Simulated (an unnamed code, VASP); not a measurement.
# Cross-check of Al2O3 (R-3c) between VASP and the unnamed code, part 2 of 3

Aim: how closely do two programs agree when they are given the same cell, functional and k mesh? Of the first pair: The structure shown is the end of the unnamed-code relaxation below.

VASP 6.6.1 and the unnamed code.

So far: The starting structure; the unnamed code: relaxation, PBE.

**3. VASP: single point, PBE, pair 1**

Level of this step: PBE; plane waves and PAW (Al, O) (VASP).

The same cell, functional, mesh and smearing now go to VASP, with its own data sets.

Lines of VASP's logs that name or quote its potential files are left out.

File INCAR:

```
SYSTEM = Al2O3
PREC = Accurate
ENCUT = 520
EDIFF = 1E-06
NELM = 120
ISMEAR = -1
SIGMA = 0.01
LREAL = .FALSE.
ALGO = Normal
GGA = PE
NBANDS = 96
LORBIT = 11
LWAVE = .FALSE.
LCHARG = .FALSE.
ISIF = 2
LASPH = .TRUE.
GGA_COMPAT = .FALSE.
EFERMI = MIDGAP
KPAR = 2
NCORE = 2
```

File POSCAR:

```
Al2O3
1.0
    4.8085600693      0.0000000000      0.0000000000
   -2.4042800346      4.1643351756      0.0000000000
    0.0000000000      0.0000000000     13.1248717600
Al O
12 18
Direct
    0.0000000000      0.0000000000      0.6478766667
    0.3333333333      0.6666666667      0.3145433333
    0.6666666667      0.3333333333      0.9812100000
    0.0000000000      0.0000000000      0.8521233333
    0.3333333333      0.6666666667      0.5187900000
    0.6666666667      0.3333333333      0.1854566667
    0.0000000000      0.0000000000      0.1478766667
    0.3333333333      0.6666666667      0.8145433333
    0.6666666667      0.3333333333      0.4812100000
    0.0000000000      0.0000000000      0.3521233333
    0.3333333333      0.6666666667      0.0187900000
    0.6666666667      0.3333333333      0.6854566667
    0.0271700000      0.6666666667      0.4166666667
    0.3605033333      0.3333333333      0.0833333333
    0.6938366667      0.0000000000      0.7500000000
    0.0271700000      0.3605033333      0.9166666667
    0.3605033333      0.0271700000      0.5833333333
    0.6938366667      0.6938366667      0.2500000000
    0.3061633333      0.3061633333      0.7500000000
    0.6394966667      0.9728300000      0.4166666667
    0.9728300000      0.6394966667      0.0833333333
    0.0000000000      0.6938366667      0.7500000000
    0.3333333333      0.3605033333      0.4166666667
    0.6666666667      0.0271700000      0.0833333333
    0.0000000000      0.3061633333      0.2500000000
    0.3333333333      0.9728300000      0.9166666667
    0.6666666667      0.6394966667      0.5833333333
    0.3061633333      0.0000000000      0.2500000000
    0.6394966667      0.6666666667      0.9166666667
    0.9728300000      0.3333333333      0.5833333333
```

File KPOINTS:

```
Automatic mesh
0
Gamma
2 2 1
0 0 0
```

The projector-augmented-wave data sets are Al and O (PBE family, release 64).

Command:

```sh
$ mpirun -np 16 vasp_std
```

Numbers of over 12 decimals in the logs are rounded to 6 here.

Log:

```text
[banner, memory and clock lines left out]
running   16 mpi-ranks, on    1 nodes
 distrk:  each k-point on    8 cores,    2 groups
 distr:  one band on    2 cores,    4 groups

 POSCAR found type information on POSCAR AlO
 POSCAR found :  2 types and      30 ions
|                                                                             |
|               ----> ADVICE to this user running VASP <----                  |
|                                                                             |
|     You have a (more or less) 'large supercell' and for larger cells it     |
|     might be more efficient to use real-space projection operators.         |
|     Therefore, try LREAL= Auto in the INCAR file.                           |
|     Mind: For very accurate calculation, you might also keep the            |
|     reciprocal projection scheme (i.e. LREAL=.FALSE.).                      |
|                                                                             |

 LDA part: xc-table for (Slater+PW92), standard interpolation
 POSCAR, INCAR and KPOINTS ok, starting setup
 FFT: planning ... GRIDC
 FFT: planning ... GRID_SOFT
 FFT: planning ... GRID
 WAVECAR not read
 entering main loop
       N       E                     dE             d eps       ncg     rms          rms(c)
DAV:   1     0.753804397511E+03    0.75380E+03   -0.76378E+04   384   0.143E+03
DAV:   2    -0.198329979393E+03   -0.95213E+03   -0.92824E+03   464   0.313E+02
DAV:   3    -0.247775948254E+03   -0.49446E+02   -0.49207E+02   472   0.745E+01
DAV:   4    -0.248303439002E+03   -0.52749E+00   -0.52641E+00   464   0.847E+00
DAV:   5    -0.248311497689E+03   -0.80587E-02   -0.80544E-02   464   0.100E+00    0.302E+01
DAV:   6    -0.224117110573E+03    0.24194E+02   -0.98740E+01   456   0.310E+01    0.102E+01
DAV:   7    -0.224244335759E+03   -0.12723E+00   -0.23320E+00   456   0.467E+00    0.580E+00
DAV:   8    -0.224286913973E+03   -0.42578E-01   -0.18302E-01   472   0.200E+00    0.173E+00
DAV:   9    -0.224312055425E+03   -0.25141E-01   -0.63871E-02   448   0.984E-01    0.432E-01
DAV:  10    -0.224314542688E+03   -0.24873E-02   -0.35825E-03   472   0.214E-01    0.124E-01
DAV:  11    -0.224314388547E+03    0.15414E-03   -0.14217E-03   456   0.126E-01    0.350E-02
DAV:  12    -0.224314392076E+03   -0.35293E-05   -0.56793E-05   456   0.273E-02    0.113E-02
DAV:  13    -0.224314393243E+03   -0.11670E-05   -0.37596E-06   392   0.678E-03    0.203E-03
DAV:  14    -0.224314393080E+03    0.16301E-06   -0.92576E-07   312   0.333E-03
   1 F= -.22431439E+03 E0= -.22431439E+03  d E =0.000000E+00
```

OUTCAR, selected parts (step 3):

```text
ion  position               nearest neighbor table
   1  0.000  0.000  0.648-  30 1.87  27 1.87  17 1.87  22 1.99  19 1.99  15 1.99   4 2.68  12 2.82
                            12 2.82  12 2.82   5 3.25   5 3.25   5 3.25
   2  0.333  0.667  0.315-  28 1.87  25 1.87  18 1.87  13 1.99  20 1.99  23 1.99   5 2.68  10 2.82
                            10 2.82  10 2.82   6 3.25   6 3.25   6 3.25
   3  0.667  0.333  0.981-  16 1.87  26 1.87  29 1.87  24 1.99  21 1.99  14 1.99   6 2.68  11 2.82
                            11 2.82  11 2.82   4 3.25   4 3.25   4 3.25
   4  0.000  0.000  0.852-  16 1.87  26 1.87  29 1.87  22 1.99  19 1.99  15 1.99   1 2.68   8 2.82
                             8 2.82   8 2.82   3 3.25   3 3.25   3 3.25
   5  0.333  0.667  0.519-  17 1.87  30 1.87  27 1.87  13 1.99  20 1.99  23 1.99   2 2.68   9 2.82
                             9 2.82   9 2.82   1 3.25   1 3.25   1 3.25
   6  0.667  0.333  0.185-  25 1.87  28 1.87  18 1.87  24 1.99  21 1.99  14 1.99   3 2.68   7 2.82
                             7 2.82   7 2.82   2 3.25   2 3.25   2 3.25
   7  0.000  0.000  0.148-  21 1.87  24 1.87  14 1.87  25 1.99  18 1.99  28 1.99  10 2.68   6 2.82
                             6 2.82   6 2.82  11 3.25  11 3.25  11 3.25
   8  0.333  0.667  0.815-  22 1.87  15 1.87  19 1.87  26 1.99  16 1.99  29 1.99  11 2.68   4 2.82
                             4 2.82   4 2.82  12 3.25  12 3.25  12 3.25
   9  0.667  0.333  0.481-  20 1.87  13 1.87  23 1.87  30 1.99  17 1.99  27 1.99  12 2.68   5 2.82
                             5 2.82   5 2.82  10 3.25  10 3.25  10 3.25
  10  0.000  0.000  0.352-  13 1.87  23 1.87  20 1.87  25 1.99  18 1.99  28 1.99   7 2.68   2 2.82
                             2 2.82   2 2.82   9 3.25   9 3.25   9 3.25
  11  0.333  0.667  0.019-  21 1.87  24 1.87  14 1.87  26 1.99  16 1.99  29 1.99   8 2.68   3 2.82
                             3 2.82   3 2.82   7 3.25   7 3.25   7 3.25
  12  0.667  0.333  0.685-  15 1.87  22 1.87  19 1.87  30 1.99  17 1.99  27 1.99   9 2.68   1 2.82
                             1 2.82   1 2.82   8 3.25   8 3.25   8 3.25
  13  0.027  0.667  0.417-   9 1.87  10 1.87   5 1.99   2 1.99
  14  0.361  0.333  0.083-  11 1.87   7 1.87   3 1.99   6 1.99
  15  0.694  0.000  0.750-  12 1.87   8 1.87   1 1.99   4 1.99
  16  0.027  0.361  0.917-   3 1.87   4 1.87  11 1.99   8 1.99
  17  0.361  0.027  0.583-   5 1.87   1 1.87   9 1.99  12 1.99
  18  0.694  0.694  0.250-   6 1.87   2 1.87   7 1.99  10 1.99
  19  0.306  0.306  0.750-   8 1.87  12 1.87   1 1.99   4 1.99
  20  0.639  0.973  0.417-   9 1.87  10 1.87   5 1.99   2 1.99
  21  0.973  0.639  0.083-  11 1.87   7 1.87   3 1.99   6 1.99
  22  0.000  0.694  0.750-   8 1.87  12 1.87   1 1.99   4 1.99
  23  0.333  0.361  0.417-   9 1.87  10 1.87   5 1.99   2 1.99
  24  0.667  0.027  0.083-  11 1.87   7 1.87   3 1.99   6 1.99
  25  0.000  0.306  0.250-   6 1.87   2 1.87   7 1.99  10 1.99
  26  0.333  0.973  0.917-   3 1.87   4 1.87  11 1.99   8 1.99
  27  0.667  0.639  0.583-   5 1.87   1 1.87   9 1.99  12 1.99
  28  0.306  0.000  0.250-   2 1.87   6 1.87   7 1.99  10 1.99
  29  0.639  0.667  0.917-   3 1.87   4 1.87  11 1.99   8 1.99
  30  0.973  0.333  0.583-   5 1.87   1 1.87   9 1.99  12 1.99

  LATTYP: Found a hexagonal cell.
 ALAT       =     4.8085600693
 C/A-ratio  =     2.7294806701

 Subroutine GETGRP returns: Found 12 space group operations
 (whereof  6 operations were pure point group operations)

The static configuration has the point symmetry S_6 .
 The point group associated with its full space group is D_3d.

 Found      2 irreducible k-points:

   k-points           NKPTS =      2   k-points in BZ     NKDIM =      2   number of bands    NBANDS=     96

   dimension x,y,z NGX =    36 NGY =   36 NGZ =   98
   dimension x,y,z NGXF=    72 NGYF=   72 NGZF=  196

   ENCUT  =  520.0 eV  38.22 Ry    6.18 a.u.   8.94  8.94 24.40*2*pi/ulx,y,z

   NELECT =     144.0000    total number of electrons

 k-points in reciprocal lattice and weights: Automatic mesh
   0.00000000  0.00000000  0.00000000       0.250
   0.50000000 -0.00000000  0.00000000       0.750

 average (electrostatic) potential at core
       1 -71.9173       2 -71.9173       3 -71.9173       4 -71.9173       5 -71.9173
       6 -71.9173       7 -71.9173       8 -71.9173       9 -71.9173      10 -71.9173
      11 -71.9173      12 -71.9173      13 -67.3496      14 -67.3496      15 -67.3496
      16 -67.3496      17 -67.3496      18 -67.3496      19 -67.3496      20 -67.3496
      21 -67.3496      22 -67.3496      23 -67.3496      24 -67.3496      25 -67.3496
      26 -67.3496      27 -67.3496      28 -67.3496      29 -67.3496      30 -67.3496

 E-fermi :   8.7271

 k-point     1 :       0.0000    0.0000    0.0000
  band No.  band energies     occupation
    ...
     68       5.6326      2.00000
     69       5.6326      2.00000
     70       5.7745      2.00000
     71       5.7745      2.00000
     72       5.8041      2.00000
     73      11.6502      0.00000
     74      13.1948      0.00000
     75      13.1948      0.00000
     76      14.6578      0.00000
     77      14.6578      0.00000
    ...

 k-point     2 :       0.5000   -0.0000    0.0000
  band No.  band energies     occupation
    ...
     68       5.4387      2.00000
     69       5.4387      2.00000
     70       5.5201      2.00000
     71       5.5201      2.00000
     72       5.5738      2.00000
     73      14.7867      0.00000
     74      14.7867      0.00000
     75      14.8771      0.00000
     76      14.8771      0.00000
     77      15.1513      0.00000
    ...

  Total       -0.2045549     -0.2045549     -0.7041837     -0.0000000      0.0000000      0.0000000
  in kB       -1.2469950     -1.2469950     -4.2928011     -0.0000000      0.0000000      0.0000000
  external PRESSURE =      -2.2622637 kB  Pullay stress =       0.0000000 kB

  energy-cutoff  :      520.00
  volume of cell :      262.82
      direct lattice vectors                 reciprocal lattice vectors
     4.808560069  0.000000000  0.000000000     0.207962464  0.120067185  0.000000000
    -2.404280035  4.164335176  0.000000000     0.000000000  0.240134369  0.000000000
     0.000000000  0.000000000 13.124871760     0.000000000  0.000000000  0.076191221

 POSITION                                       TOTAL-FORCE (eV/Angst)
 -----------------------------------------------------------------------------------
      0.00000      0.00000      8.50330        -0.000000     -0.000000     -0.011205
     -0.00000      2.77622      4.12834        -0.000000     -0.000000     -0.011205
      2.40428      1.38811     12.87826        -0.000000     -0.000000     -0.011205
      0.00000      0.00000     11.18401        -0.000000     -0.000000      0.011205
     -0.00000      2.77622      6.80905        -0.000000     -0.000000      0.011205
      2.40428      1.38811      2.43409        -0.000000     -0.000000      0.011205
      0.00000      0.00000      1.94086        -0.000000     -0.000000     -0.011205
     -0.00000      2.77622     10.69078        -0.000000     -0.000000     -0.011205
      2.40428      1.38811      6.31582        -0.000000     -0.000000     -0.011205
      0.00000      0.00000      4.62157        -0.000000     -0.000000      0.011205
     -0.00000      2.77622      0.24662        -0.000000     -0.000000      0.011205
      2.40428      1.38811      8.99653        -0.000000     -0.000000      0.011205
     -1.47220      2.77622      5.46870        -0.009212     -0.000000     -0.000000
      0.93208      1.38811      1.09374        -0.009212     -0.000000     -0.000000
      3.33636      0.00000      9.84365        -0.009212     -0.000000     -0.000000
     -0.73610      1.50126     12.03113        -0.004606     -0.007978     -0.000000
      1.66818      0.11314      7.65618        -0.004606     -0.007978     -0.000000
      1.66818      2.88937      3.28122        -0.004606     -0.007978     -0.000000
      0.73610      1.27497      9.84365         0.004606      0.007978     -0.000000
      0.73610      4.05119      5.46870         0.004606      0.007978     -0.000000
      3.14038      2.66308      1.09374         0.004606      0.007978     -0.000000
     -1.66818      2.88937      9.84365         0.004606     -0.007978     -0.000000
      0.73610      1.50126      5.46870         0.004606     -0.007978     -0.000000
      3.14038      0.11314      1.09374         0.004606     -0.007978     -0.000000
     -0.73610      1.27497      3.28122        -0.004606      0.007978     -0.000000
     -0.73610      4.05119     12.03113        -0.004606      0.007978     -0.000000
      1.66818      2.66308      7.65618        -0.004606      0.007978     -0.000000
      1.47220      0.00000      3.28122         0.009212     -0.000000     -0.000000
      1.47220      2.77622     12.03113         0.009212     -0.000000     -0.000000
      3.87648      1.38811      7.65618         0.009212     -0.000000     -0.000000
 -----------------------------------------------------------------------------------
    total drift:                                0.000000      0.000000      0.000000

  FREE ENERGIE OF THE ION-ELECTRON SYSTEM (eV)
  ---------------------------------------------------
  free  energy   TOTEN  =      -224.3143930803 eV

  energy  without entropy=     -224.3143930803  energy(sigma->0) =     -224.31439308

 total charge
# of ion       s       p       d       tot
------------------------------------------
    1        0.306   0.386   0.000   0.692
    2        0.306   0.386   0.000   0.692
    3        0.306   0.386   0.000   0.692
    4        0.306   0.386   0.000   0.692
    5        0.306   0.386   0.000   0.692
    6        0.306   0.386   0.000   0.692
    7        0.306   0.386   0.000   0.692
    8        0.306   0.386   0.000   0.692
    9        0.306   0.386   0.000   0.692
   10        0.306   0.386   0.000   0.692
   11        0.306   0.386   0.000   0.692
   12        0.306   0.386   0.000   0.692
   13        1.546   3.626   0.000   5.172
   14        1.546   3.626   0.000   5.172
   15        1.546   3.626   0.000   5.172
   16        1.546   3.626   0.000   5.172
   17        1.546   3.626   0.000   5.172
   18        1.546   3.626   0.000   5.172
   19        1.546   3.626   0.000   5.172
   20        1.546   3.626   0.000   5.172
   21        1.546   3.626   0.000   5.172
   22        1.546   3.626   0.000   5.172
   23        1.546   3.626   0.000   5.172
   24        1.546   3.626   0.000   5.172
   25        1.546   3.626   0.000   5.172
   26        1.546   3.626   0.000   5.172
   27        1.546   3.626   0.000   5.172
   28        1.546   3.626   0.000   5.172
   29        1.546   3.626   0.000   5.172
   30        1.546   3.626   0.000   5.172
--------------------------------------------------
tot         31.491  69.911   0.000 101.402
```

The run ends at a pressure of -0.23 GPa, with forces up to 0.011 eV/Å.

**4. Comparison**

Known differences besides the potentials themselves: the cutoff is 420 eV in the unnamed code and 520 eV in VASP. Total energies have different zeros and are not compared.

The two programs side by side:

```csv
quantity,unnamed code,VASP,difference
gap on the k mesh (eV),5.850,5.846,+0.004
```

A gap on the mesh is an upper bound, since the band edges may lie between its points.

**5. The unnamed code: single point, PBE, pair 2**

A single point takes one fixed geometry, so differences don't come from the geometry; what else differs is listed under the comparison.

The cell is taken from a series of runs on this material, whose earlier steps may have relaxed, scaled, displaced or heated it; both programs get it as it stands.

File input.yaml:

```yaml
crystal:
  lattice:
    - [4.80856007, 0.0, 0.0]
    - [-2.404280035, 4.164335175, 0.0]
    - [0.0, 0.0, 13.12487176]
  atoms:
    - { symbol: Al, position: [0.0, 0.0, 0.6478753333333] }
    - { symbol: Al, position: [0.3333333333333, 0.6666666666667, 0.314542] }
    - { symbol: Al, position: [0.6666666666667, 0.3333333333333, 0.9812086666667] }
    - { symbol: Al, position: [0.0, 0.0, 0.8521246666667] }
    - { symbol: Al, position: [0.3333333333333, 0.6666666666667, 0.5187913333333] }
    - { symbol: Al, position: [0.6666666666667, 0.3333333333333, 0.185458] }
    - { symbol: Al, position: [0.0, 0.0, 0.1478753333333] }
    - { symbol: Al, position: [0.3333333333333, 0.6666666666667, 0.814542] }
    - { symbol: Al, position: [0.6666666666667, 0.3333333333333, 0.4812086666667] }
    - { symbol: Al, position: [0.0, 0.0, 0.3521246666667] }
    - { symbol: Al, position: [0.3333333333333, 0.6666666666667, 0.01879133333333] }
    - { symbol: Al, position: [0.6666666666667, 0.3333333333333, 0.685458] }
    - { symbol: O, position: [0.027169, 0.6666666666667, 0.4166666666667] }
    - { symbol: O, position: [0.3605023333333, 0.3333333333333, 0.08333333333333] }
    - { symbol: O, position: [0.6938356666667, 0.0, 0.75] }
    - { symbol: O, position: [0.027169, 0.3605023333333, 0.9166666666667] }
    - { symbol: O, position: [0.3605023333333, 0.027169, 0.5833333333333] }
    - { symbol: O, position: [0.6938356666667, 0.6938356666667, 0.25] }
    - { symbol: O, position: [0.3061643333333, 0.3061643333333, 0.75] }
    - { symbol: O, position: [0.6394976666667, 0.972831, 0.4166666666667] }
    - { symbol: O, position: [0.972831, 0.6394976666667, 0.08333333333333] }
    - { symbol: O, position: [0.0, 0.6938356666667, 0.75] }
    - { symbol: O, position: [0.3333333333333, 0.3605023333333, 0.4166666666667] }
    - { symbol: O, position: [0.6666666666667, 0.027169, 0.08333333333333] }
    - { symbol: O, position: [-5.551115123126e-17, 0.3061643333333, 0.25] }
    - { symbol: O, position: [0.3333333333333, 0.972831, 0.9166666666667] }
    - { symbol: O, position: [0.6666666666667, 0.6394976666667, 0.5833333333333] }
    - { symbol: O, position: [0.3061643333333, 0.0, 0.25] }
    - { symbol: O, position: [0.6394976666667, 0.6666666666667, 0.9166666666667] }
    - { symbol: O, position: [0.972831, 0.3333333333333, 0.5833333333333] }
basis:
  ecutwfc: 420.0
  ecutrho_ratio: 4
  xc_grid: 2
  fft_grid_basis: typed
  precision: f64
kpoints:
  mp_grid: { grid: [2, 2, 1] }
  band_path: { path: [VBM, CBM], npoints: 1 }
hamiltonian:
  pseudopotentials: { kind: paw }
scf:
  max_iter: 80
  self_checks: high
  occupations: { method: fermi_dirac, width: 0.01 }
output:
  forces: true
checkpoint:
  write: "../host.semi.run"
  compress: false
  write_wavefunctions: true
  write_every: 100000
```

Command:

```sh
$ dft run input.yaml --threads 32 --pin off --max-ram 84787MiB --backend cuda --events-out ev --progress --plain --runs-dir out --max-vram 78GiB
```

Log:

```text
[...]
GPU FFT provider: cuFFT
GPU libraries: cuBLAS 13.8.1, cuFFT 12.4.0, cuSOLVER 12.3.2
Crystal: 30 atoms, lattice volume = 262.818 Å³
Basis set: ecut = 420 eV, 5107 PW (Γ), exchange–correlation on 72×72×180 points (8 copies of the dense FFT grid, shifted against one another)
Bands: 102, of which v1, the nominal top of the filled ones, is band 72 counted from 1 (71 counted from 0)
Symmetry: 36 space group operations
[...]
--- Forces (eV/Å), atoms counted from 1 ---
  atom   1  Al     0.00000000     0.00000000    -0.00732656
  atom   2  Al     0.00000000     0.00000000    -0.00732656
  atom   3  Al     0.00000000     0.00000000    -0.00732656
  atom   4  Al     0.00000000    -0.00000000     0.00732656
  atom   5  Al     0.00000000    -0.00000000     0.00732656
  atom   6  Al     0.00000000    -0.00000000     0.00732656
  [... 24 more lines of this table ...]
  max |Σ_I F_I| component: 3.08e-18 eV/Å
--- Band table (eV) ---
[...]
[key lines of the parts left out:]
SCF converged after 6 iterations
Free energy (F): -16708.703019 eV
Fermi energy:    10.289453 eV
```

Run time: 3.7 s. Hardware: 1 × NVIDIA GB200 (shared by up to 2 runs) with 32 threads of Arm Neoverse V2, shared host; peak memory 1.3 GiB.

[end of part 2 of 3]

[Lines on the potential files, build, host, timing and source positions are cut from VASP's logs without a mark.]

[Logs are printed without paths, hosts, clocks, repeated set-up lines and the standing remarks that a program may print on its own settings, such as how far it seeks lower states.]

[Hosts, paths, dates, database ids (printed as entryN), source tags and the programs' standing remarks are cut or masked in the printed files.]

[VASP runs that did not converge can be left out without a line of their own.]
